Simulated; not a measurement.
## Two-dimensional strain map in SiGe

These are results of an electronic-structure code, DFT PBEsol, scalar-relativistic, plane waves, PAW, not measurements. The runs took a 420 eV cutoff, a Γ-centred 10×10×10 mesh and Gaussian smearing (0.05 eV). No spin polarisation. Energies are free energies at this smearing, counted from the undisturbed cell; pressure is positive in compression.

Reference structure (as given, not relaxed at this level; it stands at -0.1 GPa, and it needn't be the usual structure):

```
Si Ge
1.0
     0.00000    2.77146    2.77146
     2.77146    0.00000    2.77146
     2.77146    2.77146    0.00000
Si Ge
1 1
Direct
  0.00000 0.00000 0.00000
  0.75000 0.75000 0.75000
```

The cell is strained by p along both x and y and by q along z, fractional coordinates fixed. Points are written (p, q).

Energy above the undisturbed cell in meV/atom (a dash: not computed):

```
 p \ q  -0.050  -0.025  0.000  0.050
-0.050   141.3    97.5   69.3   55.9
 0.000    22.6       –    0.0   22.8
 0.050    45.8       –   57.4  103.5
```

Pressure in GPa:

```
 p \ q  -0.050  -0.025  0.000  0.050
-0.050    17.3    13.5   10.1    4.5
 0.000     4.4       –   -0.1   -3.7
 0.050    -3.6       –   -6.4   -8.5
```

Gap on the k-mesh in eV:

```csv
p \ q,-0.050,-0.025,0.000,0.050
-0.050,0.19,0.10,0.00,0.00
0.000,0.00,–,0.47,0.28
0.050,0.00,–,0.12,0.20
```

Where the gap reads zero the k-mesh, chosen for the insulator, is on the coarse side.

Time and hardware: 9 of the runs behind this (PBEsol single point; inputs of 2 atoms) needed 2.3 to 5.8 s of wall time each (median 4.3 s), on one thread (processor not recorded). The program was a development build.
